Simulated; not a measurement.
Runs of the program on ThSi2. It takes space group P6/mmm (No. 191, hexagonal). The conventional cell has a = 3.985 Å, b = 3.985 Å, c = 4.220 Å, α = 90.00°, β = 90.00°, γ = 120.00°. Th (site symmetry 6/mmm) is surrounded by 12 Si at 3.12 Å. Around Si (site symmetry -6m2) lie 3 Si at 2.30 Å.

| task | level | spin | k mesh | smearing | points for each segment of the path | gap on the mesh (eV) | pressure (GPa) |
| --- | --- | --- | --- | --- | --- | --- | --- |
| single point | revPBE+D3(BJ) | off | 8 × 8 × 6 | fermi-dirac 0.1 eV | - | none | (a) |
| band structure | LDA | SOC, no magnetisation | 6 × 6 × 5 | gaussian 0.01 eV | 14 | none | 1.3 |
| single point | RPBE | off | 8 × 8 × 6 | gaussian 0.1 eV | - | none | 8.8 |
| single point | LDA | off | 8 × 8 × 6 | gaussian 0.02 eV | - | none | 1.3 |

Alike in all rows: potentials or basis built-in PAW; cell as given; cutoff (eV) 420.

Problem. Fill in the values left out.

Solution. (a) 0.7.

Caveats: the PAW data sets come from PBE, with cores solved anew for the run's functional, which leaves a small shift of forces and pressure; spin-orbit coupling is left out, which moves the levels of the heavy elements (some runs); pairwise dispersion overbinds metals, which lowers pressure and volume (some runs).

A k mesh can miss the band edges, and rows without SOC leave out spin-orbit coupling on Th.

A gap of «none» marks a metal or a gap under the smearing width.

Wall time of the runs with 3 atoms in the input: LDA single point, 1.1 s; RPBE single point, 1.4 s; revPBE+D3(BJ) single point, 1.5 s; LDA band structure with spin-orbit coupling, 18 s. They ran on 2 threads of Arm Neoverse V2. The times give a sense of scale, and aren't a controlled comparison. The hosts were shared with other jobs. The program was a development build.
